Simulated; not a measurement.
The system is GdSi2Ru2.

```
Gd Ru Si
1.0
    -2.08809    2.08809    4.80359
     2.08809   -2.08809    4.80359
     2.08809    2.08809   -4.80359
Gd Ru Si
1 2 2
Direct
  0.00000 0.00000 0.00000
  0.75000 0.25000 0.50000
  0.25000 0.75000 0.50000
  0.63350 0.63350 0.00000
  0.36650 0.36650 0.00000
```

The cell is a database's computed one.

Alike in all runs: program unnamed; functional PBEsol; potentials or basis built-in PAW; cutoff 420 eV (not typed: the program's choice for these potentials); k mesh 9 × 9 × 9; occupations fermi-dirac, width 0.05 eV.

Starts and where they ended:

```csv
start,free energy over the lowest (meV/atom),net moment (μB),site or absolute moments (μB),gap
"collinear spin, antiferromagnetic start of up to 7 μB",0.0,7.09,Gd +6.99; Ru -0.01; Si -0.00,none (metal or under the smearing width)
"collinear spin, ferrimagnetic start of up to 7 μB",0.0,7.09,Gd +6.99; Ru -0.01; Si -0.00,none (metal or under the smearing width)
"collinear spin, ferromagnetic start of up to 8.5 μB",0.0,7.09,Gd +6.99; Ru -0.01; Si -0.00,none (metal or under the smearing width)
no spin polarisation,1512.1,-,-,none (metal or under the smearing width)
"collinear spin, ferromagnetic start of up to 7 μB",0.0,7.09,Gd +6.99; Ru -0.01; Si -0.00,none (metal or under the smearing width)
"collinear spin, random start of up to 5.3 μB",0.0,7.09,Gd +6.99; Ru -0.01; Si -0.00,none (metal or under the smearing width)
```

Allowing spin polarisation gains 1512 meV/atom. A still lower state may exist.

Caveats: without U or exact exchange the f levels are misplaced, which can close gaps and shift moments and volumes; spin-orbit coupling is left out, which moves the levels of the heavy elements (some runs).

Cost: 6 timed runs behind this (PBEsol single point; inputs of 5 atoms) needed 39 s to 2.2 min of wall time each (median 87 s), on one thread of Intel Xeon at 2.3 GHz. Launch command: `dft run input.yaml --threads 1 --pin off --max-ram 3584MiB --backend cpu --events-out ev --progress --plain --runs-dir out`. The hosts were shared with other jobs. The program was a development build.
